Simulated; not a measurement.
**SrZrO3: strain energy, fitted**

SrZrO3, Pm-3m, a = 4.147 Å. The structure is a Materials Project entry; whether it is the stable form wasn't checked. The program: r2SCAN, PAW, 500 eV, Γ-centred 6×6×6 mesh on 5 atoms, Gaussian smearing 0.02 eV; no spin polarisation. Series: uniaxial strain along c, with a, b and atoms relaxed; x is the strain in per cent. y is the free energy over the unstrained cell, V0 = 14.267 Å³/atom.

```tsv
x (%)	y (meV/atom)
-4.5	33.41
-3.0	14.02
-1.5	3.32
0.0	0.00
1.5	?
3.0	11.23
4.5	23.95
```

**Question.** Fit y = c2 x² + c3 x³ to the other rows, turn c2 into a modulus, and predict the missing energy.

**Answer.** Least squares on the rows shown. y = 1.4140 x² − 0.051881 x³. In eV per unit strain² c2 is 14.14; this is Young's modulus along the axis (E = ½ Y V0 ε²): 2 × 14.14 × 160.2 / (14.267) = 318 GPa. At x = 1.5 the fit asked for gives 3.01 meV/atom. The run gave 2.97 meV/atom, so the fit is 0.04 meV/atom too high, within the rms miss on the fitted rows (0.07 meV/atom).

Symmetry holds off the tilts and polar distortions that many cubic perovskites undergo.

Timing: 14 of the runs behind this (inputs of 5 atoms) needed 3.3 to 44 s of wall time each (median 26 s), on one thread of Intel Xeon 6975P-C (Granite Rapids) or Intel Xeon Platinum 8259CL (Skylake/Cascade Lake). The hosts were shared, and the program was a development build.
